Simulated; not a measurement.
Runs of the program on Li2O. It takes space group Fm-3m (No. 225, cubic). Conventional cell: a = 4.654 Å, b = 4.654 Å, c = 4.654 Å, α = 90.00°, β = 90.00°, γ = 90.00°. O (site symmetry m-3m) has 8 Li at 2.02 Å as nearest neighbours. Li (site symmetry -43m) has 4 O at 2.02 Å as nearest neighbours. The cell comes from a database or a generator and needn't be the stable form of this composition.

```tsv
task	level	cell	cutoff (eV)	points for each segment of the path	gap on the mesh (eV)	pressure (GPa)	V0 of scaled cells (Å³/atom)	B0 (GPa)
single point	PBE	atoms moved at random, drawn with an rms of 0.05 Å	420	-	4.88	-1.1	-	-
band structure	PBEsol	as given	420	14	(a)	-3.6	-	-
equation of state	PBEsol	as given	420	-	-	-	8.00	83
band structure	LDA	as given	420	14	4.77	-8.0	-	-
equation of state	PBE	as given	420	-	-	-	8.25	79
band structure	r2SCAN	as given	500	14	(b)	-4.1	-	-
single point	PBE	as given	420	-	4.95	(c)	-	-
```

Alike in all rows: potentials or basis built-in PAW; no spin polarisation; k mesh 10 × 10 × 10; smearing fermi-dirac 0.05 eV.

Q: Fill in the values left out.

A: (a) 4.79; (b) 5.65; (c) -1.4.

Caveats: the PAW data sets come from PBE, with cores solved anew for the run's functional, which leaves a small shift of forces and pressure (some runs).

A k mesh can miss the band edges.

Timing: 7 timed runs behind this (inputs of 3 atoms) took 1.3 to 20 s of wall time each (median 2.7 s), on 1 to 2 threads of Arm Neoverse V1 or Intel Xeon at 2.3 GHz. Of these: PBEsol band structure, 1.3 s on 2 threads; PBE equation of state, 13 s on one thread. This isn't a like-for-like benchmark. The hosts were shared, so the times are rough. The program was a development build.
